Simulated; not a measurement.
**Competing spin states in Mn₃ZnN**

```xyz
10
Lattice="7.8040 0.0000 0.0000 0.0000 3.9020 0.0000 0.0000 0.0000 3.9020" Properties=species:S:1:pos:R:3 pbc="T T T"
Mn    0.0000    1.9510    1.9510
Mn    1.9510    0.0000    1.9510
Mn    1.9510    1.9510    0.0000
Zn    0.0000    0.0000    0.0000
N     1.9510    1.9510    1.9510
Mn    3.9020    1.9510    1.9510
Mn    5.8530    0.0000    1.9510
Mn    5.8530    1.9510    0.0000
Zn    3.9020    0.0000    0.0000
N     5.8530    1.9510    1.9510
```

Method: PBE, PAW datasets, plane waves to 420 eV, 4×7×7 Γ-centred mesh, fermi-dirac occupations of width 0.050 eV. The atoms are fixed and numbered as listed; spin is collinear, without spin-orbit coupling.

The cycle has several fixed points for this cell. Moments (μB):

```
state   Mn1   Mn2    Mn3    Mn6    Mn7    Mn8  other atoms together  size of the net moment a cell
    A  2.03  2.45   2.45  -2.03  -2.45  -2.45                  0.00                           0.00
    B  1.76  2.42  -2.42  -1.76  -2.42   2.42                  0.00                           0.00
    C  2.10  1.73  -2.63   2.10  -2.63   1.73                 -0.13                           2.47
    D  2.02  2.39  -2.39  -2.02   2.39  -2.39                  0.00                           0.00
    E  0.00  0.00   0.00   0.00   0.00   0.00                  0.00                           0.00
    F  2.25  2.26   2.26   2.25   2.26   2.26                 -0.38                          15.12
```

Site moments are taken in small spheres that don't touch (radius about 0.4 of the atom's shortest bond), so those of the magnetic atoms read low, and they needn't add up to the net moment. State E was run without spin polarisation.

Task: Which state has the lowest energy at zero smearing, and how far up are the others?

Result: State C (antiparallel, not compensated) is lowest; B (antiparallel, compensated) lies 9.5 meV above it, D (antiparallel, compensated) lies 31 meV above it, A (antiparallel, compensated) lies 39 meV above it, F (parallel moments) lies 62 meV above it, E (without moments) lies 209 meV above it, all counted an atom of the cell.

Task: What does magnetism gain here?

Result: 209 meV an atom of the cell, or 348 meV for each Mn atom, against state E, which has none. In a metal like this the level decides whether moments form at all, so this is no ordering energy.

Of 5 runs begun from atoms with typed moments, each in a different pattern, 1 ended in state C: one start isn't enough to call a state the ground state.

The cell is that of a Crystallography Open Database entry, unchanged but doubled along one cell vector so that moments can oppose.

Caveats: only orders that fit this cell and collinear spins were tried, so the true order may need a larger cell or canted moments; atoms and cell are not relaxed, and each state would relax in its own way; the k mesh is coarse, so differences of a few meV are uncertain where a state is a metal; at this level the entry's cell stands at -7 GPa (positive in compression); one start a pattern, so a lower state of the same pattern may exist; the nearest magnetic atoms form triangles, which frustrates antiparallel coupling, so the true order may be non-collinear or need another cell.
